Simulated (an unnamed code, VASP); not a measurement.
## Two plane-wave programs on CdTe

File INCAR:

```
SYSTEM = CdTe
  PREC = Accurate
  ENCUT = 520
  EDIFF = 1E-7
  ISMEAR = -1
  SIGMA = 0.05
  LREAL = .FALSE.
  LASPH = .TRUE.
  NELM = 80
  ALGO = Normal
  ISIF = 2
  LWAVE = .FALSE.
  LCHARG = .FALSE.
  GGA = PS
  NBANDS = 26
```

Contents of KPOINTS:

```
Automatic mesh
0
G
  7 7 4
  0 0 0
```

File POSCAR:

```
CdTe
1.0
    4.5706477597      0.0000000000      0.0000000000
   -2.2853238799      3.9582970716      0.0000000000
    0.0000000000      0.0000000000      7.4996840146
Te Cd
2 2
Direct
    0.6666666667      0.3333333333      0.8746354400
    0.3333333333      0.6666666667      0.3746354400
    0.6666666667      0.3333333333      0.5003645600
    0.3333333333      0.6666666667      0.0003645600
```

input.yaml

```yaml
crystal:
  lattice:
    - [4.5706477597, 0.0, 0.0]
    - [-2.2853238799, 3.9582970716, 0.0]
    - [0.0, 0.0, 7.4996840146]
  atoms:
    - { symbol: Te, position: [0.6666666667, 0.3333333333, 0.87463544] }
    - { symbol: Te, position: [0.3333333333, 0.6666666667, 0.37463544] }
    - { symbol: Cd, position: [0.6666666667, 0.3333333333, 0.50036456] }
    - { symbol: Cd, position: [0.3333333333, 0.6666666667, 0.00036456] }
hamiltonian:
  xc: pbesol
  pseudopotentials: { kind: paw }
kpoints:
  mp_grid: { grid: [7, 7, 4] }
scf:
  occupations: { method: fermi_dirac, width: 0.05 }
output:
  forces: true
  stress: true
  eigenvalues: true
```

Change from the starting cell: volume scaled by 0.96.

Alike in both runs: task single point; functional PBEsol; k mesh 7 × 7 × 4; occupations fermi-dirac, width 0.05 eV; no spin polarisation.

|  | VASP | unnamed code |
| --- | --- | --- |
| version | VASP 6.6.1 | unnamed code |
| potentials or method | VASP PAW PBE potentials, release 64 (Te, Cd) | unnamed-code PAW |
| plane-wave cutoff (eV) | 520 | 420 |
| valence electrons in the cell | 36 | 72 |

The unnamed code gave:

```
gap on the k mesh at the Fermi level (eV) : 0.71
least direct gap on the mesh (eV)         : 0.71
pressure (GPa)                            : 0.3
```

Q: Estimate VASP's values.

A: gap on the k mesh at the Fermi level (eV): 0.71; least direct gap on the mesh (eV): 0.71; pressure (GPa): 0.5.

The two sets of potentials don't hold the same shells in valence.

Caveats: spin-orbit coupling is left out, which moves the levels of the heavy elements; the PAW data sets were made with another functional, which shifts forces and pressure a little (VASP); odd divisions of the mesh miss points on the zone boundary, where band edges often lie, so the gap on the mesh can be too wide (unnamed code); the PAW data sets come from PBE, with cores solved anew for the run's functional, which leaves a small shift of forces and pressure (unnamed code).

Run times:

- unnamed code: 9.1 s of wall time on 1 thread of an Intel Xeon at 2.3 GHz, started by `dft run input.yaml --threads 1 --pin off --max-ram 3584MiB --backend cpu --events-out ev --progress --plain --runs-dir out`.

Each time is that of a single run on a host shared with other jobs, which can slow it. A run may also have computed things that aren't shown. The unnamed code was a development build. These times show the scale of the cost.
